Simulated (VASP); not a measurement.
**LuTl3 under changes of volume**

One of the cells (25.441 Å³/atom); the others are scaled copies at fixed shape and fractional positions:

```
Tl Lu
1.0
     4.66872    0.00000    0.00000
     0.00000    4.66872    0.00000
     0.00000    0.00000    4.66872
Tl Lu
3 1
Direct
  0.50000 0.50000 0.00000
  0.50000 0.00000 0.50000
  0.00000 0.50000 0.50000
  0.00000 0.00000 0.00000
```

```yaml
Program: VASP 6.6.1
Functional: PBE
Potentials_or_basis: VASP PAW PBE potentials, release 64 (Tl_d, Lu)
Cutoff: 520 eV
k_mesh: 6 × 6 × 6
Occupations: fermi-dirac, width 0.05 eV
Spin: no spin polarisation
```

```csv
volume (Å³/atom),energy over the lowest point (meV/atom),pressure (GPa)
23.446,?,?
23.944,60.12,7.2
24.443,39.89,5.6
25.441,12.69,3.0
25.940,4.72,1.9
26.439,0.00,0.9
```

Task: What does the run at 23.446 Å³/atom give?

Result: Energy over the lowest point 85.63 meV/atom; pressure 9.0 GPa.

Worked out: A Birch-Murnaghan fit of order 3 (a polynomial in V^(-2/3)) to the other rows has its minimum at 27.05 Å³/atom, just outside them, with B0 = V·E''(V) = 43 GPa and B' = 5.4. It gives 85.45 meV/atom at 23.446 Å³/atom, against the run's 85.63, and -dE/dV = 9.0 GPa, against 9.0.

Energies are extrapolated to zero smearing.

Time and hardware: 6 timed runs behind this (PBE equation of state; inputs of 4 atoms) took 29 to 42 s of wall time each (median 34 s), on one MPI rank of Intel Xeon 6975P-C (Granite Rapids). Launch command: `mpirun -np 1 vasp_std > vasp.out`. The hosts were shared with other jobs.
